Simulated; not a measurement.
# AgBr with Na replacing Ag: do the settings matter for the field gradients?

Cell: a supercell of AgBr (rock salt type, Fm-3m) built from a computed structure from the Materials Project (it need not be an observed phase), with all atoms left at the host's positions.

```cif
data_NaAg26Br27
_symmetry_space_group_name_H-M 'Fm-3m'
_symmetry_Int_Tables_number 225
_cell_length_a 17.3530
_cell_length_b 17.3530
_cell_length_c 17.3530
_cell_angle_alpha 90.000
_cell_angle_beta 90.000
_cell_angle_gamma 90.000
loop_
_atom_site_label
_atom_site_type_symbol
_atom_site_symmetry_multiplicity
_atom_site_Wyckoff_symbol
_atom_site_fract_x
_atom_site_fract_y
_atom_site_fract_z
Na Na 4 a 0.0000 0.0000 0.0000
Ag2 Ag 48 h 0.1667 0.1667 0.0000
Ag5 Ag 32 f 0.3333 0.1667 0.1667
Ag15 Ag 24 e 0.5000 0.5000 0.3333
Br28 Br 32 f 0.1667 0.1667 0.1667
Br30 Br 24 e 0.5000 0.5000 0.1667
Br32 Br 48 i 0.5000 0.3333 0.3333
Br41 Br 4 b 0.5000 0.5000 0.5000
```

One atom of each set is listed; the run and its k-mesh use a cell of 54 atoms with edges of 12.27, 12.27, 12.27 Å.

Reference run. All values are calculated (DFT, PBE, plane waves and PAW, scalar-relativistic, 420 eV cutoff, Γ-centred 2×2×2 k-points, Fermi–Dirac smearing 0.01 eV), not measured.

Task: The input is changed as follows: `basis.ecutwfc`: not typed → 44.1 Ry; `hamiltonian.xc`: pbe → pbesol. What happens to V_zz (10²¹ V/m²) and η?

Result: 

```json
{"site": "Na", "V_zz reference": "0.00", "η reference": "–", "V_zz changed": "0.00", "η changed": "–"}
{"site": "Ag15", "V_zz reference": "-0.16", "η reference": "0.00", "V_zz changed": "-0.17", "η changed": "0.00"}
{"site": "Br28", "V_zz reference": "0.030", "η reference": "0.00", "V_zz changed": "0.037", "η changed": "0.00"}
{"site": "Br30", "V_zz reference": "-6.61", "η reference": "0.00", "V_zz changed": "-6.92", "η changed": "0.00"}
{"site": "Br32", "V_zz reference": "-0.091", "η reference": "0.12", "V_zz changed": "-0.10", "η changed": "0.08"}
```

The largest change of V_zz is on Br30, from -6.61 to -6.92. In per cent, |V_zz| changes by +5 on Br (all sites that start above 0.5). Other sites with |V_zz| of 0.02 or less aren't listed. At these positions the changed run has forces up to 0.3 eV/Å, so its atoms aren't at their own equilibrium. SCF iterations: 7 and 8. New warnings: slots ram shed.

On the reference run: The defect repeats with the cell of 54 atoms, so it feels its images: sites between two images don't show the values beside a lone defect, and zeros or small values of η there can come from the images' arrangement. Without spin–orbit coupling (the program notes it for Ag) the gradients can shift by some per cent, and by up to a factor of two, as the program warns. With a gap of 0.7 eV on this mesh, small gradients can still move by 0.1 × 10²¹ V/m² or more as the k-mesh gets denser. The neighbours have not yet relaxed around the defect (largest force 0.15 eV/Å), so a real crystal will differ.

Of two timed runs behind this (inputs of 54 atoms), the shorter needed 35 s of wall time and the longer 59 s, on 4 threads of Intel Xeon Platinum 8375C (Ice Lake). Launch command: `dft run input.yaml --threads 4 --pin off --max-ram 8192MiB --backend cpu --events-out ev --progress --plain --runs-dir out`. The machines were shared with other jobs. The program was a development build.
